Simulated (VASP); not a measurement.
# Be₂C: convergence, band structure

Be₂C, Fm-3m (no. 225), 3 atoms in the cell. PBE; PAW potentials C, Be (PBE set). VASP 6.6.1.

Wanted: band energies at the path's corners within 0.1 eV; smallest gap over path and mesh within 0.05 eV.

What the run is for: bands; Accuracy asked: screening; Route: KPOINTS_OPT.

Band energies at the path's corners: counted from the valence top.

POSCAR:
```
Be2C
1.0
    0.0000000000      2.1650000000      2.1650000000
    2.1650000000      0.0000000000      2.1650000000
    2.1650000000      2.1650000000      0.0000000000
C Be
1 2
Direct
    0.0000000000      0.0000000000      0.0000000000
    0.7500000000      0.7500000000      0.7500000000
    0.2500000000      0.2500000000      0.2500000000
```

The series start from Plane-wave cutoff (eV): 460; k-point mesh: 7 × 7 × 7; k points a path segment: 12; Electronic threshold (eV): 1e-6; Precision mode (PREC): Accurate; Bands in all (NBANDS): 17; Aspherical gradient terms in the spheres (LASPH): yes. Each series keeps the choices made before it, and each single choice may use up half of a tolerance.

## Plane-wave cutoff (eV)

| Plane-wave cutoff (eV) | Band energies at the path's corners, largest deviation (eV) | Smallest gap over path and mesh (eV) | Time (s) |
|---|---|---|---|
| 320 | 0.04 | 1.125 | 12 |
| 400 | 0.01 | 1.150 | 12 |
| 460 | 0.00 | 1.156 | 18 |
| 520 | 0.00 | 1.156 | 12 |
| 640 (reference) | 0.00 | 1.157 | 50 |

Chosen: 400, the loosest value from which every tighter one stays within half of the tolerance.

## k-point mesh

| k-point mesh | Band energies at the path's corners, largest deviation (eV) | Smallest gap over path and mesh (eV) | Time (s) |
|---|---|---|---|
| 3 × 3 × 3 | 0.13 | 1.052 | 15 |
| 4 × 4 × 4 | 0.03 | 1.125 | 15 |
| 5 × 5 × 5 | 0.01 | 1.143 | 14 |
| 6 × 6 × 6 | 0.00 | 1.149 | 16 |
| 7 × 7 × 7 | 0.00 | 1.150 | 12 |
| 9 × 9 × 9 | 0.00 | 1.151 | 14 |
| 11 × 11 × 11 (reference) | 0.00 | 1.151 | 17 |

Chosen: 5 × 5 × 5.

## Electronic threshold (eV)

| Electronic threshold (eV) | Band energies at the path's corners, largest deviation (eV) | Smallest gap over path and mesh (eV) | Time (s) |
|---|---|---|---|
| 0.001 | 0.00 | 1.141 | 6.1 |
| 0.0001 | 0.00 | 1.142 | 6.4 |
| 1e-5 | 0.00 | 1.143 | 6.8 |
| 1e-6 | 0.00 | 1.143 | 9.3 |
| 1e-7 (reference) | 0.00 | 1.143 | 8.9 |

Chosen: 0.001.

## Precision mode (PREC)

| Precision mode (PREC) | Band energies at the path's corners, largest deviation (eV) | Smallest gap over path and mesh (eV) | Time (s) |
|---|---|---|---|
| SingleN | 0.00 | 1.142 | 3.6 |
| Normal | 0.00 | 1.141 | 3.0 |
| Accurate (reference) | 0.00 | 1.141 | 6.1 |

Chosen: SingleN.

## Bands in all (NBANDS)

| Bands in all (NBANDS) | Band energies at the path's corners, largest deviation (eV) | Smallest gap over path and mesh (eV) | Time (s) |
|---|---|---|---|
| 6 | 0.01 | 1.139 | 2.0 |
| 7 | 0.00 | 1.140 | 1.8 |
| 8 | 0.00 | 1.141 | 2.5 |
| 10 | 0.00 | 1.140 | 3.0 |
| 17 | 0.00 | 1.142 | 3.6 |
| 27 (reference) | 0.00 | 1.143 | 4.4 |

Chosen: 6.

## Aspherical gradient terms in the spheres (LASPH)

| Aspherical gradient terms in the spheres (LASPH) | Band energies at the path's corners, largest deviation (eV) | Smallest gap over path and mesh (eV) | Time (s) |
|---|---|---|---|
| yes | 0.00 | 1.139 | 2.0 |
| no | 0.00 | 1.139 | 1.5 |

Chosen: yes; no other choice that stays within half of the tolerance saves 30 % of the time.

Also changed on the way: k points a path segment: 5.

## All choices together

| Input | Band energies at the path's corners, largest deviation (eV) | Smallest gap over path and mesh (eV) | Time (s) |
|---|---|---|---|
| the program's defaults (naive) | 0.01 | 1.147 | 5.0 |
| chosen settings | 0.02 | 1.139 | 2.0 |
| reference settings throughout | 0.00 | 1.158 | 162 |

The tolerance is met.

## The input

INCAR:
```
ALGO = Normal
EDIFF = 0.001
EFERMI = MIDGAP
ENCUT = 400
GGA = PE
GGA_COMPAT = F
ISMEAR = 0
LASPH = T
LCHARG = F
LREAL = F
LWAVE = F
NBANDS = 6
NELM = 120
PREC = SingleN
SIGMA = 0.03
```

KPOINTS:
```
Automatic mesh
0
Gamma
  5 5 5
  0 0 0
```

KPOINTS_OPT:
```
path GXWKGLUWLK,UX
5
line-mode
reciprocal
 0.0000000000  0.0000000000  0.0000000000  G
 0.5000000000  0.0000000000  0.5000000000  X

 0.5000000000  0.0000000000  0.5000000000  X
 0.5000000000  0.2500000000  0.7500000000  W

 0.5000000000  0.2500000000  0.7500000000  W
 0.3750000000  0.3750000000  0.7500000000  K

 0.3750000000  0.3750000000  0.7500000000  K
 0.0000000000  0.0000000000  0.0000000000  G

 0.0000000000  0.0000000000  0.0000000000  G
 0.5000000000  0.5000000000  0.5000000000  L

 0.5000000000  0.5000000000  0.5000000000  L
 0.6250000000  0.2500000000  0.6250000000  U

 0.6250000000  0.2500000000  0.6250000000  U
 0.5000000000  0.2500000000  0.7500000000  W

 0.5000000000  0.2500000000  0.7500000000  W
 0.5000000000  0.5000000000  0.5000000000  L

 0.5000000000  0.5000000000  0.5000000000  L
 0.3750000000  0.3750000000  0.7500000000  K

 0.6250000000  0.2500000000  0.6250000000  U
 0.5000000000  0.0000000000  0.5000000000  X
```

Commands:
```
cat potpaw_PBE.64/C/POTCAR potpaw_PBE.64/Be/POTCAR > POTCAR
mpirun -np 1 vasp_std > vasp.out
```

The naive input happens to agree within the tolerance here, in 5.0 s.

Limits: PBE gaps are mostly well below measured ones.

The chosen input took VASP 6.6.1 2.0 s on 1 core (Intel Xeon Platinum 8488C (Sapphire Rapids)), a shared host.

## An input that fails: fixed density asked without a density file (and a path of k points in place of the mesh)

VASP's message: ERROR: charge density could not be read from file CHGCAR for ICHARG>10.

Changes against the starting input:
```
- NELM = 120
+ NELM = 56
+ ICHARG = 11
```
